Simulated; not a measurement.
**VCoNiPd: single point with PBE**

Crystal: VCoNiPd.

```
CELL_PARAMETERS angstrom
1.31667 0.76018 8.41834
-1.31667 0.76018 8.41834
0.00000 -1.52035 8.41834
ATOMIC_POSITIONS crystal
Pd 0.48918 0.51297 0.49929
Ni 0.27202 0.25061 0.24623
Co 0.02211 0.99066 0.98173
V 0.75453 0.73473 0.74857
```

The cell comes from a database or a generator and needn't be the stable form of this composition.

The cell isn't the ideal one: atoms moved at random, drawn with an rms of 0.05 Å.

```yaml
Program: an electronic-structure code
Task: single point
Functional: PBE
Potentials_or_basis: built-in PAW
Cutoff: "420 eV (not typed: the program's choice for these potentials)"
k_mesh: 12 × 12 × 12
Occupations: fermi-dirac, width 0.05 eV
Spin: collinear spin, ferromagnetic start
Starting_moments: "[0.0, 1.0, 2.0, 2.0] μB"
```

```yaml
Pressure: 0.6 GPa
Largest_force: 0.435 eV/Å
Band_gap_on_the_k_mesh: none (metal or under the smearing width)
Net_moment: 1.46 μB per cell
Absolute_moment: 2.26 μB per cell
Site_moments: Pd +0.01; Ni +0.63; Co +1.20; V -0.24 μB
```

Forces on the atoms (eV/Å):
```
Pd   0.101  0.007  0.026
Ni  -0.019 -0.005 -0.434
Co  -0.020 -0.013  0.411
V   -0.061  0.011 -0.003
```

Stress tensor (GPa, compression positive):
```
 0.44  0.06  0.09
 0.06  0.53 -0.20
 0.09 -0.20  0.71
```

Levels at points of the mesh, in eV from the Fermi level:
Spin up:
```tsv
k point	band 31	band 32	band 33	band 34	band 35	band 36	band 37	band 38
(0.00, 0.00, 0.00)	-1.32	-1.30	-1.04	-0.84	-0.82	0.51	0.55	0.57
(0.00, 0.00, -0.50)	-0.69	-0.57	-0.13	0.39	1.51	1.80	2.02	3.25
(0.00, -0.50, 0.00)	-0.69	-0.57	-0.13	0.39	1.51	1.79	1.97	3.31
(0.00, -0.50, -0.50)	-0.58	-0.13	0.05	0.30	0.80	1.83	2.65	3.08
(-0.50, 0.00, 0.00)	-0.68	-0.57	-0.13	0.30	1.60	1.78	2.09	3.10
(-0.50, 0.00, -0.50)	-0.58	-0.13	0.08	0.24	0.86	1.84	2.45	3.28
(-0.50, -0.50, 0.00)	-0.58	-0.13	0.05	0.29	0.83	1.85	2.49	3.24
(-0.50, -0.50, -0.50)	-1.48	-1.33	-1.29	-0.76	-0.72	-0.33	0.54	0.55
```
Spin down:
| k point | band 29 | band 30 | band 31 | band 32 | band 33 | band 34 | band 35 | band 36 |
| --- | --- | --- | --- | --- | --- | --- | --- | --- |
| (0.00, 0.00, 0.00) | -1.15 | -1.13 | -0.79 | -0.43 | -0.42 | -0.12 | -0.11 | 0.43 |
| (0.00, 0.00, -0.50) | -0.50 | -0.14 | -0.07 | 0.14 | 0.40 | 0.81 | 1.69 | 1.81 |
| (0.00, -0.50, 0.00) | -0.54 | -0.14 | -0.06 | 0.15 | 0.42 | 0.80 | 1.69 | 1.78 |
| (0.00, -0.50, -0.50) | -0.19 | -0.12 | 0.06 | 0.10 | 0.80 | 0.81 | 1.12 | 1.77 |
| (-0.50, 0.00, 0.00) | -0.57 | -0.14 | -0.05 | 0.16 | 0.37 | 0.80 | 1.68 | 1.90 |
| (-0.50, 0.00, -0.50) | -0.19 | -0.12 | 0.09 | 0.10 | 0.75 | 0.80 | 1.16 | 1.78 |
| (-0.50, -0.50, 0.00) | -0.21 | -0.12 | 0.08 | 0.10 | 0.78 | 0.80 | 1.14 | 1.78 |
| (-0.50, -0.50, -0.50) | -1.23 | -1.22 | -0.90 | -0.48 | -0.45 | -0.43 | 0.00 | 0.04 |

It took 3 min on 2 threads of Intel(R) Xeon(R) Gold 6455B (Sapphire Rapids), with other jobs on the host, peak memory 2.6 GiB.

Caveat: the starting moments weren't kept.
